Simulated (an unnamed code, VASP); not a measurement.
## MgS in VASP and in the unnamed code

```
Mg S
1.0
     4.05466    0.00000    0.00000
    -2.02733    3.51144    0.00000
     0.00000    0.00000    6.49076
Mg S
2 2
Cartesian
  2.0273 1.1705 3.2260
  0.0000 2.3410 6.4714
  0.0000 2.3410 2.4534
  2.0273 1.1705 5.6988
```

The cell comes from a database or a generator and needn't be the stable form of this composition.

Alike in both runs: task single point; functional r2SCAN; k mesh 6 × 6 × 4; occupations gaussian, width 0.02 eV; no spin polarisation.

|  | VASP | unnamed code |
| --- | --- | --- |
| version | VASP 6.6.1 | unnamed code |
| potentials or method | VASP PAW PBE potentials, release 64 (Mg, S) | scalar-relativistic, plane waves, PAW |
| plane-wave cutoff (eV) | 520 | 500 |
| valence electrons in the cell | 16 | 32 |

The unnamed code gave:

| Quantity | Value |
| --- | --- |
| gap on the k mesh at the Fermi level (eV) | 4.05 |
| least direct gap on the mesh (eV) | 4.05 |

Question: Which values does VASP return?

Answer: gap on the k mesh at the Fermi level (eV): 4.03; least direct gap on the mesh (eV): 4.03.

The two sets of potentials don't hold the same shells in valence.

Caveats: the PAW data sets were made with another functional, which shifts forces and pressure a little (VASP). r2SCAN opens gaps a little over a GGA but as a rule still falls short of measured ones.

Cost of the runs:

|  | VASP | unnamed code |
| --- | --- | --- |
| wall time | not given | 11 s |
| run on | 1 core | 1 thread |
| processor | Intel Xeon Platinum 8259CL (Skylake/Cascade Lake) | Arm Neoverse V2 |
| launch command | `mpirun -np 1 vasp_std > vasp.out` | `dft run input.yaml --threads 1 --pin off --max-ram 2560MiB --backend cpu --events-out ev --progress --plain --runs-dir out` |

Each run was timed once on a shared host, so it is rough. A run may also have computed things that aren't shown. The unnamed code was a development build.
